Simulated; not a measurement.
Runs of the program on InBi. It takes space group P4/nmm (No. 129, tetragonal). The conventional cell has a = 4.959 Å, b = 4.959 Å, c = 4.840 Å, α = 90.00°, β = 90.00°, γ = 90.00°. Bi (site symmetry 4mm) is surrounded by 4 In at 3.12 Å. Around In (site symmetry -4m2) lie 4 Bi at 3.12 Å and 4 In at 3.51 Å.

| task | level | cell | k mesh | smearing | atoms under strain | gap on the mesh (eV) | pressure (GPa) | largest force (eV/Å) |
| --- | --- | --- | --- | --- | --- | --- | --- | --- |
| relaxation of cell and atoms | BLYP+D4 | relaxed | 6 × 6 × 6 | fermi-dirac 0.05 eV | - | - | 0.0 | - |
| phonons | LDA | as given | 5 × 5 × 5 | fermi-dirac 0.05 eV | - | none | - | - |
| single point | PBE | as given | 6 × 6 × 6 | gaussian 0.028 eV | - | none | 1.9 | 0.11 |
| elastic constants | LDA | as given | 5 × 5 × 5 | fermi-dirac 0.05 eV | relaxed | none | (a) | - |
| single point | PBE | as given | 6 × 6 × 6 | gaussian 0.027 eV | - | none | 1.9 | 0.10 |

Alike in all rows: potentials or basis built-in PAW; no spin polarisation; cutoff (eV) 420.

Task: Fill in the values left out.

Result: (a) -2.2.

Caveats: spin-orbit coupling is left out, which moves the levels of the heavy elements; the PAW data sets come from PBE, with cores solved anew for the run's functional, which leaves a small shift of forces and pressure (some runs); the plane-wave basis is chosen anew once the cell has moved, so the energies of steps on either side of that aren't comparable (some runs); elastic constants of metals need much finer meshes, so these are rough (some runs).

A k mesh can miss the band edges, and the runs leave out spin-orbit coupling on Bi, In.

A gap of «none» marks a metal or a gap under the smearing width.

Wall time of the runs: PBE single point (2 runs, 4 atoms), 2.2 to 2.8 s each; BLYP+D4 cell relaxation (4 atoms), 13 s; LDA phonon run, 14 s; LDA elastic-constant run (4 atoms), 45 s. They ran on 2 threads of Intel Xeon 6975P-C (Granite Rapids). Launch command: `dft run input.yaml --threads 2 --pin off --max-ram 5632MiB --backend cpu --events-out ev --progress --plain --runs-dir out`. This isn't a like-for-like benchmark. The hosts were shared with other jobs. The program was a development build.
